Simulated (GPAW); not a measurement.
# AgO in GPAW: convergence with plane-wave cutoff (eV)

The system is AgO.

```
Ag O
1.0
     0.00000    2.40800    2.40800
     2.40800    0.00000    2.40800
     2.40800    2.40800    0.00000
Ag O
1 1
Cartesian
  0.0000 0.0000 0.0000
  3.6120 3.6120 3.6120
```

| Item | Value |
| --- | --- |
| Program | GPAW 26.7.0 |
| Task | convergence study |
| Functional | PBE |
| Potentials or basis | GPAW PAW data sets (gpaw-data 1.2.1) |
| Cutoff | 300 eV |
| Basis | pw |
| k mesh | 7 × 7 × 7 |
| Occupations | fermi-dirac, width 0.05 eV |
| Spin | no spin polarisation |

These are the settings of the first run; the series varies plane-wave cutoff (eV), with any setting tied to it.

Hardware: 1 thread of Arm Neoverse V2 (shared host).

The values tried are 300, 350, 400, 500, 600, 700, 800, 1000, 1200, loosest first. From which on does the energy stay within 1 meV/atom of the tightest run that finished?

From 800 on.

| plane-wave cutoff (eV) | energy less the tightest run, at zero smearing (meV/atom) | pressure (GPa) | SCF cycles | CPU time (s) | peak memory (GiB) |
| --- | --- | --- | --- | --- | --- |
| 300 | 3587.64 | -83.80 | 10 | 3.8 | 0.12 |
| 350 | 1845.85 | -48.01 | 10 | 4.2 | 0.12 |
| 400 | 929.92 | -22.00 | 10 | 4.3 | 0.13 |
| 500 | 212.84 | 5.74 | 10 | 6.8 | 0.13 |
| 600 | 42.11 | 14.84 | 10 | 6.5 | 0.14 |
| 700 | 6.66 | 17.43 | 10 | 9.9 | 0.15 |
| 800 | 0.90 | 18.04 | 10 | 12 | 0.16 |
| 1000 | 0.29 | 18.13 | 10 | 13 | 0.17 |
| 1200 | 0.00 | 18.12 | 10 | 19 | 0.19 |

Against the tightest run, the pressure stays within 0.1 GPa from 800 on. The tightest run that finished is the yardstick and may itself not be fully converged.

Caveat, for the tightest run too: so large a pressure means that the cell lies far from this level's equilibrium, or that cutoff or potentials fall short; an odd number of electrons without spin polarisation forces a metal; a magnetic or distorted state may lie lower.
